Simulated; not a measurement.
## GdIn under changes of volume

One of the cells (28.091 Å³/atom); the others are scaled copies at fixed shape and fractional positions:

```
CELL_PARAMETERS angstrom
3.83000 0.00000 0.00000
0.00000 3.83000 0.00000
0.00000 0.00000 3.83000
ATOMIC_POSITIONS crystal
Gd 0.00000 0.00000 0.00000
In 0.50000 0.50000 0.50000
```

```yaml
Program: an electronic-structure code
Functional: PBE
Potentials_or_basis: built-in PAW
Cutoff: "420 eV (not typed: the program's choice for these potentials)"
k_mesh: 7 × 7 × 7
Occupations: fermi-dirac, width 0.05 eV
Spin: collinear spin, ferromagnetic start
Starting_moments: "[7.0, 0.0] μB"
```

```csv
volume (Å³/atom),energy over the lowest point (meV/atom),pressure (GPa),moment (μB per cell)
26.405,?,?,?
26.967,2.80,1.4,7.15
27.529,0.00,0.3,7.16
28.091,1.09,-0.8,7.16
28.653,5.67,-1.7,7.16
29.215,13.33,-2.5,7.17
29.776,23.77,-3.2,7.17
```

**Question.** What does the run at 26.405 Å³/atom give?

**Answer.** Energy over the lowest point 9.93 meV/atom; pressure 2.7 GPa; moment 7.14 μB per cell.

Worked out: A Birch-Murnaghan fit of order 3 (a polynomial in V^(-2/3)) to the other rows has its minimum at 27.64 Å³/atom with B0 = V·E''(V) = 53 GPa and B' = 4.5. It gives 9.95 meV/atom at 26.405 Å³/atom, against the run's 9.93, and -dE/dV = 2.7 GPa, against 2.7. A straight line through the other rows of the moment, of slope 0.00661 μB per Å³/atom, extrapolates to 7.15 μB, against the run's 7.14.

Energies are extrapolated to zero smearing.

Caveats: without U or exact exchange the f levels are misplaced, which can shift volumes.

Run times: 7 timed runs behind this (PBE single point; inputs of 2 atoms) took 3.7 to 5.7 s of wall time each (median 4.7 s), on 2 threads of Intel Xeon at 2.7 GHz. Launch command: `dft run input.yaml --threads 2 --pin off --max-ram 5120MiB --backend cpu --events-out ev --progress --plain --runs-dir out`. The hosts were shared, and the program was a development build.
